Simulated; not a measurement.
**K2NaAlF6: reading a single point**

```
K Na Al F
1.0
     0.00000    4.06598    4.06598
     4.06598    0.00000    4.06598
     4.06598    4.06598    0.00000
K Na Al F
2 1 1 6
Direct
  0.25000 0.25000 0.25000
  0.75000 0.75000 0.75000
  0.50000 0.50000 0.50000
  0.00000 0.00000 0.00000
  0.77750 0.22250 0.22250
  0.22250 0.77750 0.22250
  0.22250 0.77750 0.77750
  0.77750 0.22250 0.77750
  0.22250 0.22250 0.77750
  0.77750 0.77750 0.22250
```

The numbers come from plane-wave PAW DFT: PBE, no spin polarisation, 420 eV, 6×6×6 Γ-centred k points, fermi-dirac occupations (width 0.1 eV). Nothing was relaxed.

- Forces: The largest is on F9 (and as large on other atoms): 0.38 eV/Å, components (0.00, 0.00, 0.38). It makes 180° with the line to a nearest neighbour, Al4 at 1.81 Å, pointing away from it.
- Charges: Bader charges in e: K +0.89, Na +0.89, Al +2.60, F -0.88. In the mean Al gives up most and F takes most.
- Formation energy: -3.17 eV an atom against the elements' usual phases (free molecules for gases, crystals otherwise, with no correction for O₂ or N₂), so it is bound against them; other compounds may still compete. Relaxing would lower it.
- Band edges: Within 0.7 eV of the edges, the states project mainly on F p (99 %) below the gap and on K s (52 %), F s (19 %) and Na s (19 %) above it.
- Electronic structure: The gap is 7.16 eV, direct at the points sampled.
- Stress: The pressure is 3.4 GPa (compression positive), so with the atoms held at these fractions the cell would first expand.

Origin: a database entry at a rescaled volume.

Run time: the run behind this (10 atoms in its input) needed 77 s (wall time) on one thread (processor not recorded). The program was a development build.
